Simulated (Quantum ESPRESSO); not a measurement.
MnI2 under changes of volume

One of the cells (34.071 Å³/atom); the others are scaled copies at fixed shape and fractional positions:

```
I Mn
1.0
     4.16000    0.00000    0.00000
    -2.08000    3.60267    0.00000
     0.00000    0.00000    6.82000
I Mn
2 1
Direct
  0.66667 0.33333 0.75000
  0.33333 0.66667 0.25000
  0.00000 0.00000 0.00000
```

| Quantity | Value |
| --- | --- |
| Program | Quantum ESPRESSO 7.5 |
| Functional | PBEsol |
| Potentials or basis | GBRV 1.5 PBEsol |
| Cutoff | 612 eV |
| Density cutoff | 4898 eV |
| k mesh | 7 × 7 × 4 |
| Occupations | fermi-dirac, width 0.05 eV |
| Spin | collinear spin, ferromagnetic start |
| Starting moments | [0.0, 0.0, 4.0] μB |

```tsv
volume (Å³/atom)	energy over the lowest point (meV/atom)	pressure (GPa)	gap on the mesh (eV)
32.026	0.00	-0.7	0.92
32.708	4.16	-1.4	1.00
33.389	11.10	-2.0	1.07
34.071	?	?	?
34.752	32.08	-3.0	1.21
35.433	45.58	-3.4	1.27
36.115	60.81	-3.8	1.32
```

Q: What does the run at 34.071 Å³/atom give?

A: Energy over the lowest point 20.50 meV/atom; pressure -2.5 GPa; gap on the mesh 1.14 eV.

Worked out: A Birch-Murnaghan fit of order 3 (a polynomial in V^(-2/3)) to the other rows has its minimum at 31.48 Å³/atom, just outside them, with B0 = V·E''(V) = 38 GPa and B' = 4.6 at fixed shape and positions, which overstates the stiffness. It gives 20.51 meV/atom at 34.071 Å³/atom, against the run's 20.50, and -dE/dV = -2.5 GPa, against -2.5. A parabola through the other rows of the gap, of slope 3.34 eV per unit of ln V there, gives 1.14 eV, against the run's 1.14.

Energies are extrapolated to zero smearing.

Caveats: spin-orbit coupling is left out, which moves the levels of the heavy elements; an odd mesh through Γ misses points on the zone boundary, where band edges often lie; this functional lacks dispersion, which binds the layers, so the pressure and a relaxed spacing across them are unreliable.

Cost: 7 timed runs behind this (PBEsol single point; inputs of 3 atoms) needed 25 to 27 s of wall time each (median 27 s), on 2 MPI ranks of AMD EPYC 9R45 (Zen 5). Launch command: `OMP_NUM_THREADS=1 mpirun -n 2 pw.x -nk 2 -in pw.in > pw.out`. The hosts were shared, so the times are rough.
